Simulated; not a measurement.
Field gradients at the nuclei in SrCaZnSi₂O₇

The cell is a computed structure from the Materials Project (it need not be an observed phase), taken as it stands.

Space group P2_1 (No. 4); a = 5.1333, b = 8.0137, c = 8.0059 Å, β = 90.89°.

| site | Wyckoff | site symmetry | x | y | z |
| --- | --- | --- | --- | --- | --- |
| Sr | 2a | 1 | 0.4922 | 0.1638 | 0.9145 |
| Ca | 2a | 1 | 0.4970 | 0.8273 | 0.5800 |
| Zn | 2a | 1 | 0.9997 | 0.5007 | 0.7480 |
| Si7 | 2a | 1 | 0.0603 | 0.6399 | 0.3954 |
| Si9 | 2a | 1 | 0.0556 | 0.3605 | 0.1162 |
| O11 | 2a | 1 | 0.7460 | 0.6430 | 0.3972 |
| O13 | 2a | 1 | 0.7420 | 0.3608 | 0.1160 |
| O15 | 2a | 1 | 0.2192 | 0.5836 | 0.5667 |
| O17 | 2a | 1 | 0.1991 | 0.4201 | 0.9435 |
| O19 | 2a | 1 | 0.7900 | 0.6896 | 0.8252 |
| O21 | 2a | 1 | 0.7903 | 0.3125 | 0.6621 |
| O23 | 2a | 1 | 0.8292 | 0.9981 | 0.7417 |

One atom of each set is listed.

Computed with an electronic-structure code: DFT, PBE, plane waves and PAW, scalar-relativistic, 420 eV cutoff, Γ-centred 5×3×3 k-points, Fermi–Dirac smearing 0.02 eV.

C_Q = eQV_zz/h, which is 24.18 MHz for Q = 1 b and V_zz = 10²¹ V/m²; η = (V_xx − V_yy)/V_zz.

87Sr: I = 9/2, Q = 305.0 mb; ⁴³Ca: I = 7/2, Q = -40.80 mb; ⁶⁷Zn: I = 5/2, Q = 122.0 mb; O-17: I = 5/2, Q = -25.58 mb. Nuclear quadrupole moments: year-2017 set (Pyykkö).

Q: Give the quadrupolar parameters of the distinct sites.

A: 

| site | atoms | first shell | V_zz (10²¹ V/m²) | η | C_Q (MHz) |
| --- | --- | --- | --- | --- | --- |
| Sr | 2 | 8 O at 2.56–2.82 Å | -5.98 | 0.23 | -44.1 |
| Ca | 2 | 8 O at 2.42–2.83 Å | -2.35 | 0.16 | 2.32 |
| Zn | 2 | 4 O at 1.96–1.97 Å | 2.79 | 0.02 | 8.23 |
| Si7 | 2 | 4 O at 1.61–1.68 Å | 3.45 | 0.94 | – |
| Si9 | 2 | 4 O at 1.61–1.68 Å | 3.64 | 0.86 | – |
| O11 | 2 | 1 Si at 1.61 Å; also 2 Ca at 2.45–2.83 Å, 1 Sr at 2.77 Å, 1 Zn at 3.28 Å | 4.19 | 0.18 | -2.59 |
| O13 | 2 | 1 Si at 1.61 Å; also 2 Sr at 2.58–2.72 Å, 1 Ca at 2.76 Å | 4.22 | 0.07 | -2.61 |
| O15 | 2 | 1 Si at 1.65 Å, 1 Zn at 1.97 Å, angle 115°; also 2 Ca at 2.42–2.79 Å | 4.08 | 0.87 | -2.52 |
| O17 | 2 | 1 Si at 1.65 Å, 1 Zn at 1.97 Å, angle 122°; also 2 Sr at 2.56–2.75 Å | 4.99 | 0.53 | -3.09 |
| O19 | 2 | 1 Si at 1.65 Å, 1 Zn at 1.96 Å, angle 118°; also 1 Sr at 2.57 Å, 1 Ca at 2.69 Å | 4.55 | 0.72 | -2.82 |
| O21 | 2 | 1 Si at 1.65 Å, 1 Zn at 1.97 Å, angle 119°; also 1 Ca at 2.42 Å, 1 Sr at 2.82 Å | 4.48 | 0.66 | -2.77 |
| O23 | 2 | 2 Si at 1.68 Å, angle 140°; also 1 Ca at 2.53 Å, 1 Sr at 2.60 Å | 6.79 | 0.36 | -4.20 |

At O11 and O13 V_zz points along its bond to Si (within 9°) in each case. At O23 V_zz runs parallel to the line that joins its two neighbours (within 2°).

Si has no stable isotope with a ground-state quadrupole moment in the table, so no C_Q is given.

Without spin–orbit coupling (the program notes it for Sr) the gradients can shift by some per cent, and by up to a factor of two, as the program warns. Where η is near 1 the sign of V_zz means little.

The run took 2.2 min of wall time (2.2 min of CPU time) and 0.79 GiB at its peak, on 1 thread of Arm Neoverse V1 (aarch64; 8 cores open to the job, memory cap 2.5 GiB, no GPU), a shared host with a load of 0.5 a core.
